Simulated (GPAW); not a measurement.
A run of GPAW 26.7.0 is set up as follows.

The input run.py:

```python
from ase.dft.bandgap import bandgap
from ase.io import read, write
from gpaw import GPAW, PW

atoms = read('POSCAR')

calc = GPAW(mode=PW(800),
            xc='TB09',
            kpts={'size': (4, 4, 4), 'gamma': True},
            occupations={'name': 'fermi-dirac', 'width': 0.05},
            nbands=43,
            convergence={'density': 1e-05, 'energy': 1e-05},
            eigensolver='cg',
            maxiter=150,
            txt='gpaw.txt')
atoms.calc = calc
energy = atoms.get_potential_energy()
calc.write('gs.gpw')
write('result.traj', atoms)
print('Fermi level:', round(calc.get_fermi_level(), 4), 'eV')
print(f'Gap: {bandgap(calc)[0]:.4f} eV, direct: {bandgap(calc, direct=True)[0]:.4f} eV')
```

The input POSCAR:

```
SiO2
1.0
    3.9755720963      2.2952976200      2.6165425814
   -3.9755720963      2.2952976200      2.6165425814
    0.0000000000     -4.5905952400      2.6165425814
Si O
3 6
Direct
    0.2843290800      0.5000000000      0.7156709200
    0.5000000000      0.7156709200      0.2843290800
    0.7156709200      0.2843290800      0.5000000000
    0.3335183350      0.6664816650      0.0000000000
    0.6664816650      0.0000000000      0.3335183350
    0.0000000000      0.3335183350      0.6664816650
    0.6905117700      0.5000000000      0.3094882300
    0.5000000000      0.3094882300      0.6905117700
    0.3094882300      0.6905117700      0.5000000000
```

Potentials or basis: GPAW PAW data sets for LDA (gpaw-data 1.2.1), pw.

Run with:

```console
$ OMP_NUM_THREADS=1 python run.py
```

**Question.** Estimate the band gap on the k mesh.

**Answer.** 9.25 eV, indirect (least direct gap 9.26 eV).

Caveat: a model potential gives levels but no total energy. A k mesh can miss the band edges.

Time and hardware: the TB-mBJ single point behind this (9 atoms in its input) took 8.8 min of wall time on one thread of Arm Neoverse V2. The host was shared, so the time is rough.
